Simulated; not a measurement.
VAu4:

```
Au V
1.0
    -3.24553    3.24553    2.01503
     3.24553   -3.24553    2.01503
     3.24553    3.24553   -2.01503
Au V
4 1
Direct
  0.20474 0.60342 0.80816
  0.79526 0.39658 0.19184
  0.60342 0.79526 0.39867
  0.39658 0.20474 0.60133
  0.00000 0.00000 0.00000
```

The cell is a database's computed one.

A run of the program on this cell left the log below. Logs are shortened: lines on timing, memory, paths and dates and some standing lists are left out, and cuts for length are marked.

```text
Warning: RAYON_NUM_THREADS=2 ignored (pool sized by the plan → 2); use --threads N
Engine: dft, aarch64-unknown-linux-gnu
Pseudopotentials: kind: paw
Pseudopotential: Au, paw, valence charge 19, recommended cutoff 420 eV (normal), Au.paw
Pseudopotential: V, paw, valence charge 13, recommended cutoff 420 eV (normal), V.paw
Functional definition: PBEsol
  exchange = pbesol_x
  correlation = pbesol_c
Crystal: 5 atoms, lattice volume = 84.901 Å³
Basis set: ecut = 420 eV, 1671 PW (Γ), exchange–correlation on 72×72×72 points (8 copies of the dense FFT grid, shifted against one another)
Bands: 55, of which v1, the nominal top of the filled ones, is band 45 counted from 1 (44 counted from 0)
Symmetry: 8 space group operations
Space group: I4/m (ITA 87), of the structure as read, at distance tolerance 4.4e-5 Å
Magnetic group: BNS 87.75 (UNI 735), of the structure as read, at distance tolerance 4.4e-5 Å
k-points: 36 of 216
Non-local potential: Au, projectors of the file, l = 0: 3, l = 1: 2, l = 2: 2, l = 3: 1
[... 38 lines left out ...]
--- Per-component energies (eV) ---
  E_band       = -1074.930189
  E_kinetic    = 2747.596084
  E_local      = -8045.439014  (includes V_loc(G=0)·N_el)
  E_nonlocal   = 264.188204
  E_hartree    = 3434.930968
  E_xc         = -1034.719260
  E_vxc        = -1261.820454  (∫ρ·V_xc dr)
  E_paw        = -39347.524027  (= ΣΔE_a)
  E_vpaw       = -1649.322047  (= ΣTr[D̂ρ^β])
  E_aug_tail   = 0.005980  (compensation charges beyond the density's cutoff)
  E_ewald      = -12934.066148
  E_core_change = 1.387595  (= ΣΔE_core)
  E_smearing   = -0.038163  (= −TS)
  E_closure    = 0.000000  (closes the sum)
  Σ components = -54913.677782   (vs F -54913.677782, Δ=0.00e0)
--- Forces (eV/Å), atoms counted from 1 ---
  atom   1  Au     0.02750351     0.08397035     0.00000000
  atom   2  Au    -0.02750351    -0.08397035    -0.00000000
  atom   3  Au    -0.08397035     0.02750351    -0.00000000
  atom   4  Au     0.08397035    -0.02750351     0.00000000
  atom   5  V      0.00000000    -0.00000000     0.00000000
  max |Σ_I F_I| component: 2.78e-17 eV/Å
--- Stress (GPa, compression-positive) ---
       -6.521902       0.000001       0.000000
       -0.000001      -6.521902       0.000000
        0.000000       0.000000      -6.481867
  P = ⅓ Tr σ = -6.5086 GPa (-65.086 kbar)
--- Band table (eV; the first three rows and the last of 72) ---
  k-point 0 ↑: bands = ["-86.6167", "-86.6057", "-86.6047", "-86.6047", "-45.7951", "-38.0730", "-38.0384", "-38.0316", "-38.0316", "-38.0261", "-38.0261", "-38.0026", "-37.9872", "-37.9530", "-37.9248", "-37.9065", "-37.9065", "-19.7476", "-19.7476", "-19.7200", "9.5763", "13.1348", "13.1348", "13.3893", "13.4906", "13.6425", "13.7128", "13.7139", "13.7139", "13.9757", "13.9757", "14.3364", "14.4537", "15.0901", "15.0901", "15.7957", "15.9050", "15.9050", "15.9394", "16.7993", "16.8543", "17.0112", "18.4233", "18.7826", "19.2852", "19.2852", "20.9118", "20.9118", "21.7562", "22.2423", "26.1885", "26.4306", "26.4306", "27.1733", "27.1733"]
  k-point 1 ↑: bands = ["-86.6161", "-86.6069", "-86.6046", "-86.6042", "-45.7951", "-38.0723", "-38.0429", "-38.0368", "-38.0361", "-38.0263", "-38.0186", "-37.9900", "-37.9814", "-37.9540", "-37.9274", "-37.9151", "-37.9068", "-19.7480", "-19.7475", "-19.7199", "9.8223", "12.8102", "13.0590", "13.1175", "13.3851", "13.4271", "13.5592", "13.8289", "13.8994", "14.0569", "14.1582", "14.3508", "15.0017", "15.0407", "15.1893", "15.6541", "15.7450", "15.9289", "16.1329", "16.6958", "16.8581", "16.9700", "18.3143", "18.7738", "19.2395", "19.3795", "19.8234", "20.8947", "21.8462", "23.7827", "25.3750", "26.0344", "26.1734", "26.4958", "27.0244"]
  k-point 2 ↑: bands = ["-86.6144", "-86.6090", "-86.6044", "-86.6040", "-45.7952", "-38.0752", "-38.0508", "-38.0474", "-38.0265", "-38.0246", "-38.0042", "-37.9725", "-37.9712", "-37.9563", "-37.9367", "-37.9346", "-37.9075", "-19.7486", "-19.7473", "-19.7198", "10.5143", "12.4219", "12.7245", "12.7295", "13.0449", "13.3780", "13.4576", "13.8921", "13.8935", "14.0670", "14.4780", "14.5390", "14.8935", "15.3478", "15.4946", "15.5785", "15.7082", "15.9184", "16.2646", "16.3967", "16.9160", "16.9819", "18.3813", "18.7794", "19.1150", "19.3045", "19.5201", "20.6309", "21.8803", "23.9205", "25.2610", "25.4588", "25.6945", "26.1353", "27.2180"]
  k-point 35 ↓: bands = ["-86.6043", "-86.6043", "-86.6015", "-86.5990", "-44.0797", "-38.0726", "-38.0526", "-38.0257", "-38.0257", "-38.0013", "-37.9735", "-37.9604", "-37.9539", "-37.9539", "-37.9514", "-37.9514", "-37.9087", "-18.0627", "-18.0308", "-18.0308", "12.3374", "12.3620", "12.3620", "12.5801", "12.9902", "13.1380", "13.2070", "13.4672", "13.8546", "13.8546", "14.5447", "14.5447", "15.1139", "15.6390", "15.8128", "16.0305", "16.0856", "16.0856", "16.7191", "16.8606", "16.8606", "17.0936", "17.3651", "17.3651", "20.4902", "20.6746", "20.7196", "20.7196", "20.9786", "21.2176", "25.9592", "29.1033", "29.1033", "29.9945", "30.3322"]
```

Q: Write the input and the command behind it.

A: Single point with PBEsol, collinear spin, ferromagnetic start. The files as run (others can give the same):

input.yaml
```yaml
crystal:
  lattice:
    - [-3.2455251747, 3.2455251747, 2.01502802]
    - [3.2455251747, -3.2455251747, 2.01502802]
    - [3.2455251747, 3.2455251747, -2.01502802]
  atoms:
    - { symbol: Au, position: [0.20474355, 0.60341642, 0.80815997] }
    - { symbol: Au, position: [0.79525645, 0.39658358, 0.19184003] }
    - { symbol: Au, position: [0.60341642, 0.79525645, 0.39867287] }
    - { symbol: Au, position: [0.39658358, 0.20474355, 0.60132713] }
    - { symbol: V, position: [0.0, 0.0, 0.0], spin: 2.0 }
hamiltonian:
  xc: pbesol
  pseudopotentials: { kind: paw }
magnetization:
  spin_polarized: true
kpoints:
  mp_grid: { grid: [6, 6, 6] }
scf:
  occupations: { method: fermi_dirac, width: 0.05 }
output:
  forces: true
  stress: true
  eigenvalues: true
```

Potentials or basis: built-in PAW.
Run with:
```bash
$ dft run input.yaml --threads 2 --pin off --max-ram 5632MiB --backend cpu --events-out ev --progress --plain --runs-dir out
```

Caveat: the PAW data sets come from PBE, with cores solved anew for the run's functional, which leaves a small shift of forces and pressure.

Cost: a run of the PBEsol single point behind this (5 atoms in its input) took 15 s (wall time) on 2 threads of Arm Neoverse V1, with a peak memory of 0.54 GiB. The host was shared with other jobs. The program was a development build.
